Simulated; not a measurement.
LiMg: strain energy, fitted

LiMg, Pm-3m, a = 3.431 Å. The structure is a Materials Project entry; whether it is the stable form wasn't checked. The program: PBE, PAW, 420 eV, Γ-centred 12×12×12 mesh on 2 atoms, Gaussian smearing 0.10 eV; no spin polarisation. Series: uniaxial strain along a, with b, c and atoms relaxed; x is the strain in per cent. y is the free energy over the unstrained cell, V0 = 20.199 Å³/atom.

```
x (%) y (meV/atom)
 -6.0          3.91
 -4.0          1.63
 -2.0          0.49
  0.0          0.00
  2.0          0.51
  4.0             ?
  6.0          2.79
```

Question: Fit y = c2 x² + c3 x³ to the other rows, turn c2 into a modulus, and predict the missing energy.

Answer: Least squares on the rows shown. y = 0.09328 x² − 0.002569 x³. In eV per unit strain² c2 is 0.9328; this is Young's modulus along the axis (E = ½ Y V0 ε²): 2 × 0.9328 × 160.2 / (20.199) = 14.8 GPa. With a term in x⁴ added, the coefficient of x² becomes 0.1001, 7 % more, which shows how far this figure hangs on the form. At x = 4.0 the fit asked for gives 1.33 meV/atom. The run gave 1.40 meV/atom, so the fit is 0.07 meV/atom too low, within the rms miss on the fitted rows (0.08 meV/atom).

Wall-clock times with 2 atoms in the input, where recorded: PBE single point, 1.1 s; PBE cell relaxation (6 runs), 12 to 16 s each. They ran on one thread (processor not recorded). The times give a sense of scale, and aren't a controlled comparison. The program was a development build.
